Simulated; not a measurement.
Here is an input file for BAs, space group P6_3mc. Write the same calculation for the Python package.

```yaml
crystal:
  lattice:
    - [3.390934, 0.0, 0.0]
    - [-1.695467, 2.936635, 0.0]
    - [0.0, 0.0, 5.609546]
  atoms:
    - { symbol: B, position: [0.3333333333333, 0.6666666666667, 0.374676] }
    - { symbol: B, position: [0.6666666666667, 0.3333333333333, 0.874676] }
    - { symbol: As, position: [0.3333333333333, 0.6666666666667, 0.000323] }
    - { symbol: As, position: [0.6666666666667, 0.3333333333333, 0.500323] }
kpoints:
  mp_grid: { grid: [12, 12, 4] }
  band_path:
    path:
      - [0.0, 0.0, 0.0]
      - [0.5, 0.0, 0.0]
      - [0.33333, 0.33333, 0.0]
      - [0.0, 0.0, 0.0]
      - [0.0, 0.0, 0.5]
      - [0.5, 0.0, 0.5]
    npoints: 6
hamiltonian:
  xc: pbesol
scf:
  n_extra_bands: 8
  occupations: { method: fixed }
```

Launched from the shell:
```console
$ dft run input.yaml --threads 1 --pin off --max-ram 3072MiB --backend cpu --events-out ev --progress --plain --runs-dir out
scf.n_extra_bands = 8 over 18 filled bands (N_el = 36.0): the run solves 26 bands
Engine: dft, x86_64-unknown-linux-gnu
Pseudopotentials: kind: paw
Pseudopotential: B, paw, valence charge 3, recommended cutoff 420 eV (normal), B.paw
Pseudopotential: As, paw, valence charge 15, recommended cutoff 420 eV (normal), As.paw
Functional definition: PBEsol
  exchange = pbesol_x
  correlation = pbesol_c
Crystal: 4 atoms, lattice volume = 55.859 Å³
Basis set: ecut = 420 eV, 1099 PW (Γ)
Bands: 26, of which v1, the nominal top of the filled ones, is band 18 counted from 1 (17 counted from 0)
Symmetry: 12 space group operations
Space group: P63mc (ITA 186), of the structure as read, at distance tolerance 3.8e-5 Å
k-points: 57 of 576 (time reversal used)
Non-local potential: B, projectors of the file, l = 0: 2, l = 1: 2, l = 2: 1
Non-local potential: As, projectors of the file, l = 0: 2, l = 1: 2, l = 2: 3, l = 3: 1
PAW form: soft (Blöchl's): semilocal exchange-correlation on the pseudo side does not see the compensation charge
PAW frozen core: B, regenerated for the run's functional, and the local potential with it (the file was generated under x = pbe(κ = 0.804, μ = 0.2195149727645171), c = pbe(β = 0.06672455060314922))
PAW frozen core: As, regenerated for the run's functional, and the local potential with it (the file was generated under x = pbe(κ = 0.804, μ = 0.2195149727645171), c = pbe(β = 0.06672455060314922))
PAW one-centre angular grid: B, 110 points (default); XC on 64 Gauss nodes
PAW one-centre angular grid: As, 590 points (default); XC on 64 Gauss nodes
Initial density: superposition of atomic densities (neutral atoms: chi_scale 0, normalization atom), corrected by the library's trained network
Initial wavefunctions: pseudopotential atomic-orbital guess
Functional: x = pbesol(κ = 0.804, μ = 0.12345679012345678), c = pbesol(β = 0.046)
SCF iter   1: F=—  HF=-9931.487223 eV  |F-HF|=—  |Δ(HF+E_count)|=         —  Δρ=4.28e-3  dr2=1.39e-2  ethr=1.77e-3  ⟨swp⟩=4.3  Hψ=5598  notcnv=0  defer=290
preconditioner: auto → Resta (q_TF=auto, 2.536 Å⁻¹)  ε∞=3.6  [insulator: Δε(μ)=1.023 eV  Ē_g=12.246 eV  n_scr=22 (ndim 8)  ℏωp=19.9 eV  f_vac=0.007  ε∞_Penn≈3.6]
SCF iter   2: F=—  HF=-9931.482947 eV  |F-HF|=—  |Δ(HF+E_count)|=   4.28e-3  Δρ=1.64e-3  dr2=2.03e-3  ethr=3.85e-5  ⟨swp⟩=2.0  Hψ=2066  notcnv=0  defer=338
SCF iter   3: F=—  HF=-9931.482500 eV  |F-HF|=—  |Δ(HF+E_count)|=   4.47e-4  Δρ=4.44e-4  dr2=1.38e-4  ethr=5.64e-6  ⟨swp⟩=2.4  Hψ=2062  notcnv=0  defer=338
SCF iter   4: F=—  HF=-9931.482528 eV  |F-HF|=—  |Δ(HF+E_count)|=   2.80e-5  Δρ=1.52e-4  dr2=1.87e-5  ethr=3.85e-7  ⟨swp⟩=2.0  Hψ=2363  notcnv=0  defer=146
SCF iter   5: F=—  HF=-9931.482509 eV  |F-HF|=—  |Δ(HF+E_count)|=   1.87e-5  Δρ=5.78e-5  dr2=1.76e-6  ethr=5.20e-8  ⟨swp⟩=2.0  Hψ=2363  notcnv=0  defer=145
SCF iter   6: F=—  HF=-9931.482510 eV  |F-HF|=—  |Δ(HF+E_count)|=   9.16e-7  Δρ=1.68e-5  dr2=2.09e-7  ethr=4.88e-9  ⟨swp⟩=2.0  Hψ=2363  notcnv=0  defer=145
SCF iter   7: F=-9931.482510 eV  HF=-9931.482510 eV  |F-HF|=1.01e-8  |Δ(HF+E_count)|=   5.98e-8  Δρ=4.01e-6  dr2=1.17e-8  ethr=2.78e-10  ⟨swp⟩=7.9  Hψ=5403  notcnv=0
SCF 1 converged in 7 iterations: F = -9931.482510 eV  dr2 = 1.17e-8
  greatest PAW one-centre occupation: 0.999 electrons in one spin orbital (limit 2), on the As atom at site 2 (counted from 0), in its partial waves of l = 2
NSCF: frozen V_eff on 31 k-points
SCF converged after 7 iterations
Free energy (F): -9931.482510 eV
Harris-Foulkes:  -9931.482510 eV  (|F-HF|=1.01e-8)
Internal energy: -9931.482510 eV  (E = F + TS)
E sigma→0 (E₀):  -9931.482510 eV
Fermi energy:    10.869388 eV
--- Per-component energies (eV) ---
  E_band       = -436.208640
  E_kinetic    = 301.536513
  E_local      = -3439.587105  (includes V_loc(G=0)·N_el)
  E_nonlocal   = -1311.140766
  E_hartree    = 1897.600897
  E_xc         = -220.516261
  E_vxc        = -233.877754  (∫ρ·V_xc dr)
  E_paw        = -3739.985139  (= ΣΔE_a)
  E_vpaw       = 451.664150  (= ΣTr[D̂ρ^β])
  E_aug_tail   = 0.000012  (compensation charges beyond the density's cutoff)
  E_ewald      = -3421.352940
  E_core_change = 1.962279  (= ΣΔE_core)
  E_smearing   = -0.000000  (= −TS)
  E_closure    = 0.000000  (closes the sum)
  Σ components = -9931.482510   (vs F -9931.482510, Δ=0.00e0)
--- Band table (eV; the first three rows and the last of 57) ---
  k-point 0: bands = ["-25.1485", "-25.1455", "-25.1441", "-25.1441", "-25.1410", "-25.1410", "-25.1278", "-25.1278", "-25.1230", "-25.1230", "-4.5812", "-1.8530", "2.0023", "8.8228", "8.8228", "10.5145", "10.8694", "10.8694", "12.8611", "13.5574", "13.5574", "13.8833", "15.5592", "16.4916", "16.4916", "19.3792"]
  k-point 1: bands = ["-25.1480", "-25.1460", "-25.1438", "-25.1438", "-25.1416", "-25.1416", "-25.1270", "-25.1270", "-25.1236", "-25.1236", "-4.3345", "-2.5634", "3.2069", "8.5898", "9.0342", "9.0342", "10.4125", "10.4125", "13.0461", "14.0226", "14.0226", "14.1884", "15.9782", "15.9782", "16.5020", "19.7615"]
  k-point 2: bands = ["-25.1470", "-25.1470", "-25.1428", "-25.1428", "-25.1428", "-25.1428", "-25.1252", "-25.1252", "-25.1252", "-25.1252", "-3.6179", "-3.6179", "5.7002", "5.7002", "9.6245", "9.6245", "9.6245", "9.6245", "13.5689", "13.5689", "14.9685", "14.9685", "14.9685", "14.9685", "18.7084", "18.7084"]
  k-point 56: bands = ["-25.1448", "-25.1448", "-25.1386", "-25.1386", "-25.1366", "-25.1366", "-25.1245", "-25.1245", "-25.1243", "-25.1243", "-0.7454", "-0.7454", "2.4552", "2.4552", "4.8782", "4.8782", "8.1117", "8.1117", "13.4933", "13.4933", "15.6931", "15.6931", "18.0056", "18.0056", "19.8424", "19.8424"]
```

`bands_bas.py`
```python
'''Bands of BAs along a path through the zone.'''

import dft as az
import numpy as np
from pymatgen.core import Lattice, Structure
from pymatgen.io.ase import AseAtomsAdaptor


def main() -> None:
    pmg_structure = Structure(
        Lattice([(3.390934, 0.0, 0.0), (-1.695467, 2.936635, 0.0), (0.0, 0.0, 5.609546)]),
        ['B', 'B', 'As', 'As'],
        [
            (1 / 3, 2 / 3, 0.374676),
            (2 / 3, 1 / 3, 0.874676),
            (1 / 3, 2 / 3, 0.000323),
            (2 / 3, 1 / 3, 0.500323),
        ],
    )
    structure = az.Crystal.from_ase(AseAtomsAdaptor.get_atoms(pmg_structure))

    # high-symmetry points in fractions of the reciprocal vectors
    path = [
        ('G', (0.0, 0.0, 0.0)),
        ('M', (0.5, 0.0, 0.0)),
        ('K', (0.33333, 0.33333, 0.0)),
        ('G', (0.0, 0.0, 0.0)),
        ('A', (0.0, 0.0, 0.5)),
        ('L', (0.5, 0.0, 0.5)),
    ]
    job = (
        structure.calculation()
        .functional('PBEsol')
        .kpoints(12, 12, 4)
        .occupations('fixed')
        .band_structure([point for _, point in path], intervals=6)
        .scf(extra_bands=8)
    )
    out = job.run(threads=1, pin='off')
    data = out.report

    n_atoms = len(data['lattice']['sites'])
    print('F =', round(data['free_energy_ev'], 4), 'eV for', n_atoms, 'atoms')
    print('E(sigma -> 0) =', round(data['energy_sigma0_ev'], 4), 'eV, TS =', round(data['entropy_ts_ev'], 5), 'eV')
    print('closed by', data['closed_by'], 'after', data['n_iterations'], 'iterations')

    bands = out.band_structure()
    fermi = bands.fermi_energy_ev
    print(f'zero of the bands: {fermi:.3f} eV, the Fermi level found on the SCF mesh')
    for spin, channel in enumerate(bands.channels):
        print('channel', spin, '- computed levels within 8 eV of the Fermi level')
        for i, (label, _) in enumerate(path):
            levels = channel.eigenvalues_ev[i * 6] - fermi
            print(f'  {label:3s}', ' '.join(f'{e:7.3f}' for e in levels if abs(e) < 8))


if __name__ == '__main__':
    main()
```

```console
$ python bands_bas.py
DeckWarning: basis.ecutwfc = 420 eV, auto-derived from the records' recommended cutoffs: set by B (normal level)
F = -9931.4825 eV for 4 atoms
E(sigma -> 0) = -9931.4825 eV, TS = 0.0 eV
closed by deck_thresholds after 7 iterations
zero of the bands: 10.869 eV, the Fermi level found on the SCF mesh
channel 0 - computed levels within 8 eV of the Fermi level
  G    -2.047  -2.047  -0.355   0.000   0.000   1.992   2.688   2.688   3.014   4.690   5.622   5.622
  M    -7.163  -6.066  -4.164  -3.914  -2.017   1.049   3.549   4.111   4.534   5.703   7.156
  K    -7.413  -7.413  -6.942  -4.715  -4.715  -4.473   1.326   5.981   5.981   7.313   7.313   7.637
  G    -2.047  -2.047  -0.355   0.000   0.000   1.992   2.688   2.688   3.014   4.690   5.622   5.622
  A    -5.169  -5.169  -1.245  -1.245  -1.245  -1.245   2.700   2.700   4.099   4.099   4.099   4.099   7.839   7.839
  L    -3.300  -3.300  -3.257  -3.257   1.647   1.647   2.716   2.716   7.525   7.525
```
(Warnings from the package without file and line.)

What to keep in mind:
- Absolute energies stand on the zero of these potentials, so only differences at equal settings mean something. A total without «per atom» is that of the cell as typed.
- Under fixed occupations the level called the Fermi level is the highest filled one on the SCF mesh; off the mesh a filled band can lie a little above it.
- This cell is a computed structure, which may not be the phase found in nature.
- Levels are Kohn-Sham eigenvalues on this mesh, without spin-orbit coupling.
- Timing: 12 s on 1 thread of Intel(R) Xeon(R) Processor @ 2.30GHz, on a shared host, peak memory 0.61 GiB.

(Lines on the test bed's own set-up are left out of the output.)
